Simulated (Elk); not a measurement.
## Bi: equation of state with LDA

Bi:

```xyz
2
Lattice="3.2384 0.0000 0.0000 0.0000 3.2216 0.0000 -0.0805 0.0000 6.4439" Properties=species:S:1:pos:R:3 pbc="T T T"
Bi    1.7022    0.0000    4.8302
Bi    1.4558    0.0000    1.6137
```

This isn't the form of Bi at room conditions, which is rhombohedral.

```yaml
Program: Elk 11.2.3 (patched build)
Task: equation of state
Functional: LDA
Potentials_or_basis: APW+lo converged
rgkmax: 10
k_mesh: 8 × 8 × 4
Occupations: fermi-dirac, width 0.05 eV
Spin: no spin polarisation
Muffin-tin_radii: Bi 2.8 bohr
gmaxvr: 20
lmaxapw: 10
lmaxo: 10
nrmtscf: 1.5
nxlo: 2
lorbcnd: yes
nempty: 8
epspot: 1e-06
epsengy: 1e-05
maxscl: 120
tforce: yes
```

```
Equilibrium volume                        : 32.60 Å³/atom
Bulk modulus at fixed shape and positions : 57 GPa
Pressure derivative of the bulk modulus   : 4.7
```

Energy against volume, from the lowest point:
```csv
volume (Å³/atom),energy (meV/atom)
31.597,5.21
32.270,0.00
32.942,0.06
33.614,4.79
34.286,13.67
34.959,26.26
35.631,42.13
```

All runs of the series together: 16 min on 2 threads of Arm Neoverse V2, with other jobs on the host.

Caveat: the cell was scaled at fixed shape and fractional positions, which overstates the stiffness of a crystal with free parameters, most of all of layers and chains.
